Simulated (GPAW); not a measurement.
# ZrS (Fm-3m) in GPAW: a series of runs

The runs below take ZrS through relaxation of cell and atoms, with revPBE+D3(BJ), revPBE+D4, BLYP+D3(BJ), BLYP+D4.

All numbers are computed with GPAW 26.7.0; they aren't measurements. Logs are shortened: lines on timing, memory, paths and dates and some standing lists are left out, and cuts for length are marked. The log counts tension as positive stress, the text compression.

### Step 1. The structure

The structure is cubic, space group Fm-3m (No. 225). The conventional cell has a = 5.250 Å, b = 5.250 Å, c = 5.250 Å, α = 90.00°, β = 90.00°, γ = 90.00°. Around Zr (site symmetry m-3m) lie 6 S at 2.62 Å. Around S (site symmetry m-3m) lie 6 Zr at 2.62 Å.

### Step 2. Relaxation of cell and atoms, revPBE+D3(BJ)

Contents of run.py:

```python
from ase.calculators.mixing import SumCalculator
from ase.filters import FrechetCellFilter
from ase.io import read, write
from ase.optimize import BFGS
from dftd3.ase import DFTD3
from gpaw import GPAW, PW

atoms = read('ZrS.xyz')

calc = GPAW(mode=PW(600),
            xc='revPBE',
            kpts={'size': (9, 9, 9), 'gamma': True},
            occupations={'name': 'fermi-dirac', 'width': 0.05},
            nbands=19,
            convergence={'density': 1e-05, 'forces': 0.0001},
            maxiter=150,
            txt='gpaw.txt')
atoms.calc = SumCalculator([calc, DFTD3(method='revpbe', damping='d3bj')])
opt = BFGS(FrechetCellFilter(atoms), trajectory='relax.traj', logfile='-')
done = opt.run(fmax=0.05, steps=40)
calc.write('gs.gpw')
write('result.traj', atoms)
print('Converged:', done)
print('Cell:', atoms.cell.cellpar().round(4))
print('Volume:', round(atoms.get_volume(), 4))
print(atoms.get_scaled_positions().round(5))
```

Contents of ZrS.xyz:

```xyz
2
Lattice="0.0000000000 2.6250000000 2.6250000000 2.6250000000 0.0000000000 2.6250000000 2.6250000000 2.6250000000 0.0000000000" Properties=species:S:1:pos:R:3 pbc="T T T"
Zr     0.0000000000      0.0000000000      0.0000000000
S      2.6250000000      2.6250000000      2.6250000000
```

Potentials or basis: the program's PAW data sets (release 1.2.1) made for this functional, pw.

Launch:

```bash
$ OMP_NUM_THREADS=1 python run.py
```

gpaw.txt:

```text
__  _  _
 | _ |_)|_||  |
 |__||  | ||/\| - 26.7.0

Input parameters:
  mode=PW(ecut=600.0),
  convergence={'density': 1e-05, 'forces': 0.0001},
  kpts=MonkhorstPack(size=(9, 9, 9), gamma=True),
  maxiter=150,
  nbands=19,
  occupations=Occupations(name='fermi-dirac', width=0.05),
  xc=XC(name='revPBE')

Diagonalizing LCAO Hamiltonian
Converting LCAO to pw mode

               S

       Zr

Atoms  # Å, Bohr magnetons
|   | symbol |        x |        y |        z |    initial magnetic moments |
|---|--------|----------|----------|----------|-----------------------------|
| 0 |     Zr | 0.000000 | 0.000000 | 0.000000 | ( 0.0000,  0.0000,  0.0000) |
| 1 |      S | 2.625000 | 2.625000 | 2.625000 | ( 0.0000,  0.0000,  0.0000) |

Unit cell  # Å
| periodic |        x |        y |        z |  lengths |    angles |
|----------|----------|----------|----------|----------|-----------|
|      yes | 0.000000 | 2.625000 | 2.625000 | 3.712311 | 60.000000 |
|      yes | 2.625000 | 0.000000 | 2.625000 | 3.712311 | 60.000000 |
|      yes | 2.625000 | 2.625000 | 0.000000 | 3.712311 | 60.000000 |

Number of symmetries: 48
[... 202 lines left out ...]
Energy contributions:
  Kinetic:           8.494077
  Coulomb:          -8.546964
  Zero:              0.385729
  External:          0.000000
  Xc:              -13.917991
  Entropy:          -0.011948
  Spinorbit:         0.000000
  ----------------------------
  Free energy:     -13.597096
  Extrapolated:    -13.591122

dipole moment: (-19.133080, -19.133080, -19.133080)  # |e|*Ang

Fermi level: 11.278
Eigenvalues  # (at kpt = [0.000, 0.000, 0.000])
| band index |      eig [eV] | occ [0-2] |
|------------|---------------|-----------|
|          0 |       -38.720 |     2.000 |
|        ... |               |           |
|          5 |         7.753 |     2.000 |
|          6 |         7.753 |     2.000 |
|          7 |         7.753 |     2.000 |
|          8 |         9.987 |     2.000 |
|          9 |         9.987 |     2.000 |
|         10 |         9.987 |     2.000 |
|         11 |        10.662 |     2.000 |
|         12 |        10.662 |     2.000 |
|         13 |        13.210 |     0.000 |
|         14 |        18.550 |     0.000 |
|         15 |        23.378 |     0.000 |
|         16 |        23.378 |     0.000 |
|         17 |        23.378 |     0.000 |
|         18 |        27.719 |     0.000 |

No gap
No difference between direct/indirect transitions

Stress tensor  # eV/Ang^3
|        x |         y |         z |
|----------|-----------|-----------|
| 0.002459 |  0.000000 |  0.000000 |
| 0.000000 |  0.002459 | -0.000000 |
| 0.000000 | -0.000000 |  0.002459 |

Forces  # eV/Ang
|        x |        y |        z |
|----------|----------|----------|
| -0.00000 |  0.00000 |  0.00000 |  # Zr   0
|  0.00000 | -0.00000 | -0.00000 |  # S    1

Interpolating wave functions to new cell

               S

       Zr

Atoms  # Å, Bohr magnetons
|   | symbol |        x |        y |         z |    initial magnetic moments |
|---|--------|----------|----------|-----------|-----------------------------|
| 0 |     Zr | 0.000000 | 0.000000 | -0.000000 | ( 0.0000,  0.0000,  0.0000) |
| 1 |      S | 2.605559 | 2.605559 |  2.605559 | ( 0.0000,  0.0000,  0.0000) |

Unit cell  # Å
| periodic |         x |        y |        z |  lengths |    angles |
|----------|-----------|----------|----------|----------|-----------|
|      yes | -0.000000 | 2.605559 | 2.605559 | 3.684817 | 60.000000 |
|      yes |  2.605559 | 0.000000 | 2.605559 | 3.684817 | 60.000000 |
|      yes |  2.605559 | 2.605559 | 0.000000 | 3.684817 | 60.000000 |

Number of symmetries: 48
[... 216 lines left out ...]
Fermi level: 11.566
Eigenvalues  # (at kpt = [0.000, 0.000, 0.000])
| band index |      eig [eV] | occ [0-2] |
|------------|---------------|-----------|
|          0 |       -38.379 |     2.000 |
|        ... |               |           |
|          5 |         8.038 |     2.000 |
|          6 |         8.038 |     2.000 |
|          7 |         8.038 |     2.000 |
|          8 |        10.228 |     2.000 |
|          9 |        10.228 |     2.000 |
|         10 |        10.228 |     2.000 |
|         11 |        10.926 |     2.000 |
|         12 |        10.926 |     2.000 |
|         13 |        13.686 |     0.000 |
|         14 |        18.847 |     0.000 |
|         15 |        23.866 |     0.000 |
|         16 |        23.866 |     0.000 |
|         17 |        23.866 |     0.000 |
|         18 |        28.303 |     0.000 |

No gap
No difference between direct/indirect transitions

Stress tensor  # eV/Ang^3
|         x |         y |         z |
|-----------|-----------|-----------|
| -0.016139 | -0.000000 |  0.000000 |
| -0.000000 | -0.016139 |  0.000000 |
|  0.000000 |  0.000000 | -0.016139 |

Forces  # eV/Ang
|       x |       y |        z |
|---------|---------|----------|
| 0.00000 | 0.00000 | -0.00000 |  # Zr   0
| 0.00000 | 0.00000 |  0.00000 |  # S    1

Interpolating wave functions to new cell

               S

       Zr

Atoms  # Å, Bohr magnetons
|   | symbol |        x |        y |        z |    initial magnetic moments |
|---|--------|----------|----------|----------|-----------------------------|
| 0 |     Zr | 0.000000 | 0.000000 | 0.000000 | ( 0.0000,  0.0000,  0.0000) |
| 1 |      S | 2.559440 | 2.559440 | 2.559440 | ( 0.0000,  0.0000,  0.0000) |

Unit cell  # Å
| periodic |        x |         y |         z |  lengths |    angles |
|----------|----------|-----------|-----------|----------|-----------|
|      yes | 0.000000 |  2.559440 |  2.559440 | 3.619595 | 60.000000 |
|      yes | 2.559440 | -0.000000 |  2.559440 | 3.619595 | 60.000000 |
|      yes | 2.559440 |  2.559440 | -0.000000 | 3.619595 | 60.000000 |

Number of symmetries: 48
[... 216 lines left out ...]
Fermi level: 12.272
Eigenvalues  # (at kpt = [0.000, 0.000, 0.000])
| band index |      eig [eV] | occ [0-2] |
|------------|---------------|-----------|
|          0 |       -37.542 |     2.000 |
|        ... |               |           |
|          5 |         8.749 |     2.000 |
|          6 |         8.749 |     2.000 |
|          7 |         8.749 |     2.000 |
|          8 |        10.819 |     2.000 |
|          9 |        10.819 |     2.000 |
|         10 |        10.819 |     2.000 |
|         11 |        11.574 |     2.000 |
|         12 |        11.574 |     2.000 |
|         13 |        14.874 |     0.000 |
|         14 |        19.575 |     0.000 |
|         15 |        25.081 |     0.000 |
|         16 |        25.081 |     0.000 |
|         17 |        25.081 |     0.000 |
|         18 |        29.755 |     0.000 |

No gap
No difference between direct/indirect transitions

Stress tensor  # eV/Ang^3
|         x |         y |         z |
|-----------|-----------|-----------|
| -0.068965 | -0.000000 |  0.000000 |
| -0.000000 | -0.068965 |  0.000000 |
|  0.000000 |  0.000000 | -0.068965 |

Forces  # eV/Ang
|        x |       y |       z |
|----------|---------|---------|
|  0.00000 | 0.00000 | 0.00000 |  # Zr   0
| -0.00000 | 0.00000 | 0.00000 |  # S    1

Interpolating wave functions to new cell

               S

       Zr

Atoms  # Å, Bohr magnetons
|   | symbol |        x |        y |        z |    initial magnetic moments |
|---|--------|----------|----------|----------|-----------------------------|
| 0 |     Zr | 0.000000 | 0.000000 | 0.000000 | ( 0.0000,  0.0000,  0.0000) |
| 1 |      S | 2.563756 | 2.563756 | 2.563756 | ( 0.0000,  0.0000,  0.0000) |

Unit cell  # Å
| periodic |        x |        y |         z |  lengths |    angles |
|----------|----------|----------|-----------|----------|-----------|
|      yes | 0.000000 | 2.563756 |  2.563756 | 3.625698 | 60.000000 |
|      yes | 2.563756 | 0.000000 |  2.563756 | 3.625698 | 60.000000 |
|      yes | 2.563756 | 2.563756 | -0.000000 | 3.625698 | 60.000000 |

Number of symmetries: 48
[... 214 lines left out ...]
Fermi level: 12.205
Eigenvalues  # (at kpt = [0.000, 0.000, 0.000])
| band index |      eig [eV] | occ [0-2] |
|------------|---------------|-----------|
|          0 |       -37.622 |     2.000 |
|        ... |               |           |
|          5 |         8.680 |     2.000 |
|          6 |         8.680 |     2.000 |
|          7 |         8.680 |     2.000 |
|          8 |        10.762 |     2.000 |
|          9 |        10.762 |     2.000 |
|         10 |        10.762 |     2.000 |
|         11 |        11.512 |     2.000 |
|         12 |        11.512 |     2.000 |
|         13 |        14.759 |     0.000 |
|         14 |        19.505 |     0.000 |
|         15 |        24.964 |     0.000 |
|         16 |        24.964 |     0.000 |
|         17 |        24.964 |     0.000 |
|         18 |        29.615 |     0.000 |

No gap
No difference between direct/indirect transitions

Stress tensor  # eV/Ang^3
|         x |         y |         z |
|-----------|-----------|-----------|
| -0.063452 | -0.000000 | -0.000000 |
| -0.000000 | -0.063452 |  0.000000 |
| -0.000000 |  0.000000 | -0.063452 |

Forces  # eV/Ang
|        x |        y |        z |
|----------|----------|----------|
|  0.00000 | -0.00000 | -0.00000 |  # Zr   0
| -0.00000 |  0.00000 |  0.00000 |  # S    1

# Writing to gs.gpw (mode='')
```

Run time: 51 s. Hardware: 1 thread of Arm Neoverse V2, shared host; peak memory 0.22 GiB.

What came out:

```
Free energy                            : -15.5389 eV
Relaxed volume                         : 16.85 Å³/atom
Relaxed cell                           : a = 3.626 Å, b = 3.626 Å, c = 3.626 Å, α = 60.00°, β = 60.00°, γ = 60.00°
Space group after relaxing (to 0.05 Å) : Fm-3m (No. 225)
Energy gained by relaxing              : 37.5 meV/atom
Ionic steps                            : 4
Pressure after relaxing                : 0.0 GPa
Band gap on the k mesh                 : none (metal or under the smearing width)
Dispersion energy per atom             : -1.007 eV
```

The path:
| step | energy change (eV) | largest force (eV/Å) | pressure (GPa) | volume (Å³) |
| --- | --- | --- | --- | --- |
| 1 | 0.0000 | 0.0000 | -9.22 | 36.18 |
| 2 | -0.0393 | 0.0000 | -6.66 | 35.38 |
| 3 | -0.0746 | 0.0000 | 0.73 | 33.53 |
| 4 | -0.0751 | 0.0000 | -0.05 | 33.70 |

Final structure:
```
Zr S
1.0
     0.00000    2.56376    2.56376
     2.56376    0.00000    2.56376
     2.56376    2.56376    0.00000
Zr S
1 1
Direct
  0.00000 0.00000 0.00000
  0.50000 0.50000 0.50000
```

Caveat: the real-space grid changes only in steps as the cell moves; pairwise dispersion overbinds metals, which lowers pressure and volume.

### Step 3. Relaxation of cell and atoms, revPBE+D4

run.py, as its differences from that of step 2:

```diff
@@ -3,7 +3,7 @@
 from ase.io import read, write
-from ase.optimize import BFGS
-from dftd3.ase import DFTD3
+from ase.optimize import LBFGS
+from dftd4.ase import DFTD4
 from gpaw import GPAW, PW
 
-atoms = read('ZrS.xyz')
+atoms = read('POSCAR')
 
@@ -17,5 +17,5 @@
             txt='gpaw.txt')
-atoms.calc = SumCalculator([calc, DFTD3(method='revpbe', damping='d3bj')])
-opt = BFGS(FrechetCellFilter(atoms), trajectory='relax.traj', logfile='-')
-done = opt.run(fmax=0.05, steps=40)
+atoms.calc = SumCalculator([calc, DFTD4(method='revpbe')])
+opt = LBFGS(FrechetCellFilter(atoms), trajectory='relax.traj', logfile='-')
+done = opt.run(fmax=0.01, steps=40)
 calc.write('gs.gpw')
```

Contents of POSCAR:

```
ZrS
1.0
    0.0000000000      2.6250000000      2.6250000000
    2.6250000000      0.0000000000      2.6250000000
    2.6250000000      2.6250000000      0.0000000000
Zr S
1 1
Direct
    0.0000000000      0.0000000000      0.0000000000
    0.5000000000      0.5000000000      0.5000000000
```

Potentials or basis: the program's PAW data sets (release 1.2.1) made for this functional, pw.

Launch:

```bash
$ OMP_NUM_THREADS=1 python run.py
```

It took 98 s on 1 thread of Arm Neoverse V2, shared host; peak memory 0.23 GiB.

It converged, with:

```
Free energy                            : -14.7270 eV
Relaxed volume                         : 17.25 Å³/atom
Relaxed cell                           : a = 3.654 Å, b = 3.654 Å, c = 3.654 Å, α = 60.00°, β = 60.00°, γ = 60.00°
Space group after relaxing (to 0.05 Å) : Fm-3m (No. 225)
Energy gained by relaxing              : 16.2 meV/atom
Ionic steps                            : 4
Pressure after relaxing                : 0.0 GPa
Band gap on the k mesh                 : none (metal or under the smearing width)
Dispersion energy per atom             : -0.580 eV
```

The path:
```tsv
step	energy change (eV)	largest force (eV/Å)	pressure (GPa)	volume (Å³)
1	0.0000	0.0000	-6.10	36.18
2	-0.0170	0.0000	-4.34	35.65
3	-0.0323	0.0000	0.30	34.43
4	-0.0324	0.0000	-0.01	34.51
```

Final structure:
```
Zr S
1.0
     0.00000    2.58401    2.58401
     2.58401    0.00000    2.58401
     2.58401    2.58401    0.00000
Zr S
1 1
Direct
  0.00000 0.00000 0.00000
  0.50000 0.50000 0.50000
```

Levels at points of the mesh, in eV from the Fermi level:
| k point | band 5 | band 6 | band 7 | band 8 | band 9 | band 10 | band 11 | band 12 | band 13 | band 14 |
| --- | --- | --- | --- | --- | --- | --- | --- | --- | --- | --- |
| (0.00, 0.00, 0.00) | -16.05 | -3.53 | -3.53 | -3.53 | -1.39 | -1.39 | -1.39 | -0.67 | -0.67 | 2.34 |

Caveat: the real-space grid changes only in steps as the cell moves; pairwise dispersion overbinds metals, which lowers pressure and volume.

### Step 4. Relaxation of cell and atoms, BLYP+D3(BJ)

Contents of run.py:

```python
from ase import Atoms
from ase.calculators.mixing import SumCalculator
from ase.filters import FrechetCellFilter
from ase.io import write
from ase.optimize import BFGS
from dftd3.ase import DFTD3
from gpaw import GPAW, PW, setup_paths

setup_paths.insert(0, '.')

atoms = Atoms(['Zr', 'S'],
              cell=[[0.0, 2.625, 2.625],
                    [2.625, 0.0, 2.625],
                    [2.625, 2.625, 0.0]],
              scaled_positions=[[0.0, 0.0, 0.0],
                                [0.5, 0.5, 0.5]],
              pbc=True)

calc = GPAW(mode=PW(600),
            xc='BLYP',
            kpts={'size': (9, 9, 9), 'gamma': True},
            occupations={'name': 'fermi-dirac', 'width': 0.05},
            nbands=19,
            convergence={'density': 1e-05, 'forces': 0.0001},
            eigensolver='davidson',
            maxiter=150,
            txt='gpaw.txt')
atoms.calc = SumCalculator([calc, DFTD3(method='blyp', damping='d3bj')])
opt = BFGS(FrechetCellFilter(atoms), trajectory='relax.traj', logfile='-')
done = opt.run(fmax=0.02, steps=60)
calc.write('gs.gpw')
write('result.traj', atoms)
print('Converged:', done)
print('Cell:', atoms.cell.cellpar().round(4))
print('Volume:', round(atoms.get_volume(), 4))
print(atoms.get_scaled_positions().round(5))
```

Potentials or basis: PAW data sets generated in the run's folder for this functional, pw.

Launch:

```bash
$ gpaw-setup -f BLYP S Zr
$ OMP_NUM_THREADS=1 python run.py
```

Wall time 49 s (1 thread of Arm Neoverse V2, shared host); peak memory 0.22 GiB.

Results (log left out):

| Quantity | Value |
| --- | --- |
| Free energy | -14.7783 eV |
| Relaxed volume | 17.25 Å³/atom |
| Relaxed cell | a = 3.654 Å, b = 3.654 Å, c = 3.654 Å, α = 60.00°, β = 60.00°, γ = 60.00° |
| Space group after relaxing (to 0.05 Å) | Fm-3m (No. 225) |
| Energy gained by relaxing | 15.9 meV/atom |
| Ionic steps | 4 |
| Pressure after relaxing | 0.0 GPa |
| Band gap on the k mesh | none (metal or under the smearing width) |
| Dispersion energy per atom | -1.208 eV |

Step by step:
| step | energy change (eV) | largest force (eV/Å) | pressure (GPa) | volume (Å³) |
| --- | --- | --- | --- | --- |
| 1 | 0.0000 | 0.0000 | -6.01 | 36.18 |
| 2 | -0.0165 | 0.0000 | -4.31 | 35.65 |
| 3 | -0.0316 | 0.0000 | 0.29 | 34.43 |
| 4 | -0.0317 | 0.0000 | -0.01 | 34.50 |

Final structure:
```yaml
crystal:
  lattice:
    - [0.00000, 2.58390, 2.58390]
    - [2.58390, 0.00000, 2.58390]
    - [2.58390, 2.58390, 0.00000]
  atoms:
    - { symbol: Zr, position: [0.00000, 0.00000, 0.00000] }
    - { symbol: S, position: [0.50000, 0.50000, 0.50000] }
```

Levels at points of the mesh, in eV from the Fermi level:
```
           k point  band 7  band 8  band 9  band 10  band 11  band 12
(0.00, 0.00, 0.00)   -3.60   -3.60   -1.39    -1.39    -1.39    -0.70
```

Caveat: the real-space grid changes only in steps as the cell moves; pairwise dispersion overbinds metals, which lowers pressure and volume.

(Part 1 of 2 ends here.)
